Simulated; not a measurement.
A 3-atom cell of Na₂Se started from a crystallographic database at its r2SCAN geometry, run in a plane-wave code at 4 levels of theory. (Simulation; no magnetic order is allowed.)

The LDA input:
```yaml
crystal:
  lattice:
    - [0.0, 3.3909887164, 3.3909887164]
    - [3.3909887164, 0.0, 3.3909887164]
    - [3.3909887164, 3.3909887164, 0.0]
  atoms:
    - { symbol: Na, position: [0.25, 0.25, 0.25] }
    - { symbol: Na, position: [0.75, 0.75, 0.75] }
    - { symbol: Se, position: [0.0, 0.0, 0.0] }
kpoints:
  mp_grid: { grid: [6, 6, 6] }
  band_path:
    path:
      - [0.0, 0.0, 0.0]
      - [0.5, 0.0, 0.5]
      - [0.625, 0.25, 0.625]
      - [0.375, 0.375, 0.75]
      - [0.5, 0.5, 0.5]
      - [0.5, 0.25, 0.75]
    npoints: 1
hamiltonian:
  xc: lda
scf:
  occupations: { method: fixed }
  n_extra_bands: 4
output:
  forces: true
  stress: true
  eigenvalues: true
```

Main results, then, where recorded, the levels near the gap in eV from the Fermi energy (columns number the bands from 0), one row a point of the path (Γ, X, U, K, L, W):
```
Crystal: 3 atoms, lattice volume = 77.985 Å³
Symmetry: 48 space group operations
Space group: Fm-3m (ITA 225)
```
```
Basis set: ecut = 420 eV, 1471 PW (Γ)
k-points: 16 of 216
SCF converged after 6 iterations
Free energy (F): -8319.679829 eV
Fermi energy:    2.501310 eV
--- Stress (GPa, compression-positive) ---
       -1.544781       0.000000       0.000000
        0.000000      -1.544781       0.000000
        0.000000       0.000000      -1.544781
  P = ⅓ Tr σ = -1.5448 GPa (-15.448 kbar)
```
```tsv
band_13	band_14	band_15	band_16	band_17	band_18	band_19
-10.666	0.000	0.000	0.000	1.865	6.918	6.918
-10.399	-1.630	-0.539	-0.539	3.343	5.165	8.093
-10.404	-1.377	-1.056	-0.418	4.046	5.767	7.395
-10.404	-1.377	-1.056	-0.418	4.046	5.767	7.395
-10.464	-1.802	-0.164	-0.164	3.968	6.194	6.445
-10.399	-1.155	-1.155	-0.677	4.436	6.425	6.603
```

LDA gives a direct gap of 1.86 eV at Γ.

Task: Another run on the same cell gave
```
Basis set: ecut = 420 eV, 1471 PW (Γ)
k-points: 16 of 216
SCF converged after 8 iterations
Free energy (F): -8445.333510 eV
Fermi energy:    2.885603 eV
--- Stress (GPa, compression-positive) ---
        0.754227       0.000000       0.000000
        0.000000       0.754227       0.000000
        0.000000       0.000000       0.754227
  P = ⅓ Tr σ = 0.7542 GPa (7.542 kbar)
```
```tsv
band_26	band_27	band_28	band_29	band_30	band_31	band_32	band_33	band_34	band_35	band_36	band_37	band_38	band_39
-10.699	-10.699	-0.346	-0.346	0.000	0.000	0.000	0.000	1.981	1.981	6.956	6.956	6.967	6.967
-10.431	-10.431	-1.711	-1.711	-0.723	-0.723	-0.542	-0.542	3.388	3.388	5.237	5.237	8.177	8.177
-10.436	-10.436	-1.481	-1.481	-1.125	-1.125	-0.502	-0.502	4.087	4.087	5.826	5.826	7.462	7.462
-10.436	-10.436	-1.481	-1.481	-1.125	-1.125	-0.502	-0.502	4.087	4.087	5.826	5.826	7.462	7.462
-10.496	-10.496	-1.873	-1.873	-0.377	-0.377	-0.163	-0.163	4.073	4.073	6.237	6.237	6.472	6.472
-10.431	-10.431	-1.343	-1.343	-1.150	-1.150	-0.743	-0.743	4.456	4.456	6.502	6.502	6.625	6.625
```
Which level of theory and mesh gave it?

Result: It is PBE+SOC, on 6×6×6; the blocks that differ from the first input, but for the band path:
```yaml
hamiltonian:
  xc: pbe
scf:
  occupations: { method: fixed }
  n_extra_bands: 8
magnetization:
  noncollinear: true
  spin_orbit: true
```
The PBE+SOC gap is direct at Γ: 1.98 eV. The mean pressure is +0.75 GPa (compression positive), so PBE+SOC would enlarge the cell's volume.

r2SCAN. Against the first input these blocks differ (the band path and keys that only write files left aside):
```yaml
hamiltonian:
  xc: r2scan
```

```
Basis set: ecut = 500 eV, 1989 PW (Γ)
k-points: 16 of 216
SCF converged after 6 iterations
Free energy (F): -8459.152837 eV
Fermi energy:    2.462434 eV
--- Stress (GPa, compression-positive) ---
        0.009983       0.000000       0.000000
        0.000000       0.009983       0.000000
        0.000000       0.000000       0.009983
  P = ⅓ Tr σ = 0.0100 GPa (0.100 kbar)
```
```tsv
band_13	band_14	band_15	band_16	band_17	band_18	band_19
-10.941	0.000	0.000	0.000	2.666	7.742	7.742
-10.664	-1.539	-0.522	-0.522	3.868	6.073	9.147
-10.669	-1.297	-1.003	-0.402	4.597	6.634	8.365
-10.669	-1.297	-1.003	-0.402	4.597	6.634	8.365
-10.731	-1.722	-0.155	-0.155	4.877	6.817	7.125
-10.663	-1.087	-1.087	-0.647	4.933	7.232	7.525
```

The r2SCAN gap is direct at Γ: 2.67 eV. The mean stress is close to zero (0.01 GPa).

Task: In the first input these blocks are replaced (the band path and keys that only write files left aside):
```yaml
kpoints:
  mp_grid: { grid: [4, 4, 4] }
hamiltonian:
  xc: hse06
scf:
  occupations: { method: fixed }
  n_extra_bands: 8
magnetization:
  noncollinear: true
  spin_orbit: true
output:
  eigenvalues: true
```
What comes out?

Result:
```
Basis set: ecut = 420 eV, 1471 PW (Γ)
k-points: 8 of 64
Exchange kernel: α = 0.2500, screened, ω = 0.2079 Å⁻¹, Wigner–Seitz truncation, v(0) = 1042.5145 eV·Å³, q-mesh 4×4×4
hybrid outer 1: dexx = +5.243e-3 eV, tail = 4.23e-5 eV
hybrid outer 2: dexx = +3.198e-7 eV, tail = 1.33e-7 eV, Δε = 2.89e-3 eV
hybrid SCF converged: 2 outer / 9 inner (+5 warm-up)
Free energy (F): -8446.339742 eV
Fermi energy:    2.246275 eV
```
```tsv
band_26	band_27	band_28	band_29	band_30	band_31	band_32	band_33	band_34	band_35	band_36	band_37	band_38	band_39
-11.660	-11.660	-0.375	-0.375	0.000	0.000	0.000	0.000	2.880	2.880	7.995	7.995	8.009	8.009
-11.351	-11.351	-1.831	-1.831	-0.789	-0.789	-0.592	-0.592	4.214	4.214	6.244	6.244	9.422	9.422
-11.357	-11.357	-1.585	-1.585	-1.202	-1.202	-0.547	-0.547	4.948	4.948	6.866	6.866	8.634	8.634
-11.357	-11.357	-1.585	-1.585	-1.202	-1.202	-0.547	-0.547	4.948	4.948	6.866	6.866	8.634	8.634
-11.426	-11.426	-2.007	-2.007	-0.412	-0.412	-0.180	-0.180	5.068	5.068	7.225	7.225	7.454	7.454
-11.350	-11.350	-1.439	-1.439	-1.228	-1.228	-0.794	-0.794	5.314	5.314	7.549	7.549	7.724	7.724
```
The HSE06+SOC gap is direct at Γ: 2.88 eV.

The hybrids run on coarser meshes, which limits their stresses and small splittings of levels.

Totals of different functionals, or with and without spin-orbit coupling, can't be compared.

Only the levels marked +SOC include spin-orbit coupling.

The meshes of the hybrids are coarse, so their gaps aren't converged to the digits shown.

Cost: 7 timed runs behind this (inputs of 3 atoms) took 2.1 s to 3.8 min of wall time each (median 5.8 s), on 2 threads (processor not recorded). Of these: LDA single point, 2.1 s; PBE band structure, 3.8 s; r2SCAN single point, 5.7 s; PBE relaxation, 5.8 s; r2SCAN relaxation, 14 s. Launch command: `dft run input.yaml --threads 2 --pin off --max-ram 2211MiB --backend cpu --events-out ev --progress --plain --runs-dir out`. Each time covers all that its run computed. The program was a development build.
